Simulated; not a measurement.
CsAuBr3:

```xyz
10
Lattice="-3.8796 3.8796 5.6540 3.8796 -3.8796 5.6540 3.8796 3.8796 -5.6540" Properties=species:S:1:pos:R:3 pbc="T T T"
Au    0.0000    0.0000    5.6540
Au    0.0000    0.0000    0.0000
Cs    3.8796    0.0000    2.8270
Cs    0.0000    3.8796    2.8270
Br    0.0000    0.0000    3.2544
Br    0.0000    0.0000    8.0535
Br   -2.1571    2.1571    5.6540
Br    2.1571    2.1571    5.6540
Br    2.1571   -2.1571    5.6540
Br    1.7225    1.7225    0.0000
```

| Item | Value |
| --- | --- |
| Program | unnamed code |
| Task | relaxation of cell and atoms |
| Functional | PBE |
| Potentials or basis | built-in PAW |
| Cutoff | 420 eV (not typed: the program's choice for these potentials) |
| k mesh | 5 × 5 × 5 |
| Occupations | fermi-dirac, width 0.05 eV |
| Spin | no spin polarisation |

At the start: volume 34.04 Å³/atom.

Task: Where does the relaxation end?

Result: It ends after 5 steps and the volume is 37.15 Å³/atom (+9.1 %); space group I4/mmm (No. 139, to 0.05 Å).

Step by step:
| step | energy change (eV) | largest force (eV/Å) | volume (Å³) |
| --- | --- | --- | --- |
| 1 | 0.0000 | 0.7005 | 340.40 |
| 2 | -0.2072 | 0.1383 | 360.81 |
| 3 | -0.2202 | 0.0610 | 365.83 |
| 4 | -0.2244 | 0.0066 | 371.48 |
| 5 | -0.2265 | 0.0061 | 371.48 |

Final structure:
```yaml
crystal:
  lattice:
    - [-3.96745, 3.96745, 5.90000]
    - [3.96745, -3.96745, 5.90000]
    - [3.96745, 3.96745, -5.90000]
  atoms:
    - { symbol: Au, position: [0.50000, 0.50000, 0.00000] }
    - { symbol: Au, position: [0.00000, 0.00000, 0.00000] }
    - { symbol: Cs, position: [0.25000, 0.75000, 0.50000] }
    - { symbol: Cs, position: [0.75000, 0.25000, 0.50000] }
    - { symbol: Br, position: [0.29247, 0.29247, 0.00000] }
    - { symbol: Br, position: [0.70753, 0.70753, 0.00000] }
    - { symbol: Br, position: [0.77678, 0.22322, 0.00000] }
    - { symbol: Br, position: [0.77678, 0.77678, 0.55356] }
    - { symbol: Br, position: [0.22322, 0.77678, 0.00000] }
    - { symbol: Br, position: [0.22322, 0.22322, 0.44644] }
```

Caveat: the plane-wave basis is chosen anew once the cell has moved, so the energies of steps on either side of that aren't comparable.

Cost: the PBE cell relaxation behind this (10 atoms in its input) needed 70 s of wall time on 4 threads of Intel Xeon at 2.5 GHz (Skylake/Cascade Lake), with a peak memory of 1.1 GiB. Launch command: `dft run input.yaml --threads 4 --pin off --max-ram 11264MiB --backend cpu --events-out ev --progress --plain --runs-dir out`. The host was shared, so the time is rough. The program was a development build.
